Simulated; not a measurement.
Calculated with an electronic-structure code: BCl3, settings compared

Input:

```yaml
crystal:
  lattice:
    - [6.05512408, 0.0, 0.0]
    - [-3.02756204, 5.24388684, 0.0]
    - [0.0, 0.0, 6.52320111]
  atoms:
    - { symbol: Cl, position: [0.0455, 0.3763, 0.25] }
    - { symbol: Cl, position: [0.6692, 0.0455, 0.75] }
    - { symbol: Cl, position: [0.6237, 0.6692, 0.25] }
    - { symbol: Cl, position: [0.9545, 0.6237, 0.75] }
    - { symbol: Cl, position: [0.3308, 0.9545, 0.25] }
    - { symbol: Cl, position: [0.3763, 0.3308, 0.75] }
    - { symbol: B, position: [0.3333, 0.6667, 0.25] }
    - { symbol: B, position: [0.6666, 0.3333, 0.75] }
  symmetry: { tolerance: 0.0003 }
kpoints:
  mp_grid: { grid: [4, 4, 3], shift: [0, 0, 0] }
magnetization:
  spin_polarized: false
scf:
  occupations: { method: methfessel_paxton, width: 0.1679 }
hamiltonian:
  pseudopotentials: { kind: paw }
  xc: r2scan
basis:
  ecutwfc: 500
output:
  forces: true
  stress: true
  eigenvalues: true
```

Launch command:

```bash
dft run input.yaml --threads 1 --pin off --max-ram 2560MiB --backend cpu --events-out ev --progress --plain --runs-dir out
```

Origin of the cell: a database entry, scaled a little.

Output of this run (shortened):

```
SCF iter   1: F=—  HF=-6823.092783 eV  Δρ=5.63e-3  dr2=7.77e-2  dr2_τ=2.47e-1
SCF iter   2: F=—  HF=-6823.166164 eV  S|Δr|=    0.00e0  Δρ=2.95e-3  dr2=1.14e-2  dr2_τ=7.79e-4  defer=9
SCF iter   3: F=—  HF=-6823.162244 eV  S|Δr|=    0.00e0  Δρ=7.74e-4  dr2=9.29e-4  dr2_τ=1.18e-4  defer=5
SCF iter   4: F=—  HF=-6823.162249 eV  S|Δr|=    0.00e0  Δρ=1.54e-4  dr2=2.64e-5  dr2_τ=2.71e-6  defer=5
SCF iter   5: F=—  HF=-6823.162256 eV  S|Δr|=    0.00e0  Δρ=3.05e-5  dr2=2.15e-6  dr2_τ=2.82e-7  defer=5
SCF iter   6: F=—  HF=-6823.162258 eV  S|Δr|=    0.00e0  Δρ=7.95e-6  dr2=1.19e-7  dr2_τ=4.97e-9  defer=5
SCF iter   7: F=-6823.162258 eV  HF=-6823.162258 eV  S|Δr|=    0.00e0  Δρ=1.27e-6  dr2=2.57e-9  dr2_τ=1.97e-10
SCF 1 converged in 7 iterations: F = -6823.162258 eV  dr2 = 2.57e-9
SCF converged after 7 iterations
Stability not checked: this state was not tested for a lower state beside it, because cold or Methfessel-Paxton smearing, or corrected tetrahedra, fill the levels in a way that the test cannot read (fill_not_monotonic; […]
Free energy (F): -6823.162258 eV
Harris-Foulkes:  -6823.162258 eV  (|F-HF|=2.37e-9)
Internal energy: -6823.162258 eV  (E = F + TS)
E sigma→0 (E₀):  -6823.162258 eV
Fermi energy:    1.869311 eV
--- Per-component energies (eV) ---
  E_band       = -287.308573
  E_kinetic    = 1051.972944
  E_local      = -1951.791315  (includes V_loc(G=0)·N_el)
  E_nonlocal   = 193.471492
  E_hartree    = 616.091635
  E_xc         = -681.529808
  E_vxc        = -884.087553  (∫ρ·V_xc dr)
  E_paw        = -4158.603270  (= ΣΔE_a)
  E_vpaw       = 23.376411  (= ΣTr[D̂ρ^β])
  E_aug_tail   = 0.000216  (compensation charges beyond the density's cutoff)
  E_vtau       = 47.565025  (kinetic-family band-sum trace: ∫τ·v_τ [+ j·A + Jᵃ·Aᵃ] dr)
  E_ewald      = -1891.918828
  E_core_change = -0.855325  (= ΣΔE_core)
  E_smearing   = 0.000000  (= −TS)
  Σ components = -6823.162258   (vs F -6823.162258, Δ=0.00e0)
--- Forces (eV/Å), atoms counted from 1 ---
[… 3 lines left out …]
  atom   4  Cl    -0.184802    -0.244388     0.000000
  atom   5  Cl     0.119245    -0.282237     0.000000
  atom   6  Cl     0.304047    -0.037849     0.000000
  atom   7  B      0.000000     0.000000     0.000000
  atom   8  B     -0.000000     0.000000     0.000000
  max |Σ_I F_I| component: 1.69e-16 eV/Å
--- Stress (GPa, compression-positive) ---
       -0.868656       0.000000       0.000000
       -0.000000      -0.868656       0.000000
        0.000000       0.000000       0.461806
  P = ⅓ Tr σ = -0.4252 GPa (-4.252 kbar)
```

The same input was run again with these changes:

1. `crystal.symmetry` { tolerance: 0.0003 } → { detect: false }; `scf.algorithm` default → density_mixing
2. `scf.convergence.dr2_threshold` default → 0.0001
3. `basis.ecutwfc` 500 → "250 eV"; `basis.ecutrho_ratio` default → 8
4. `scf.mixing.algorithm` default → msr1; `scf.mixing.beta` default → 0.05; `scf.mixing.ndim` default → 4; `basis.ecutwfc` 500 → "450 eV"; `scf.n_extra_bands` default → 32

```tsv
run	end	SCF iterations	P (GPa)	max force component (eV/Å)	moment (μB)	ΔE(σ→0) (meV/atom)
base	converged	7	-0.43	0.304	–	0
1	converged	7	-0.43	0.309	–	0.00
2	converged	4	-0.42	0.304	–	0.00
3	converged	7	-0.24	0.263	–	83.35
4	converged	8	-0.42	0.304	–	0.34
```

Energies are compared only where functional, datasets, charge and starting cell are the same.

Not properties of the system: run 3 (too coarse or loose: `basis.ecutwfc` = "250 eV").

Caveats of the base run: wide smearing.

Run 2: the SCF threshold is loose for forces.
Run 3: the cutoff lies below the datasets' advice.
Run 4: the cutoff lies below the datasets' advice.

Time of the base run: 3.2 s on 1 thread of AMD EPYC 9R45 96-Core Processor (Zen 5) (shared host), peak memory 0.88 GiB, from the program's own first density.
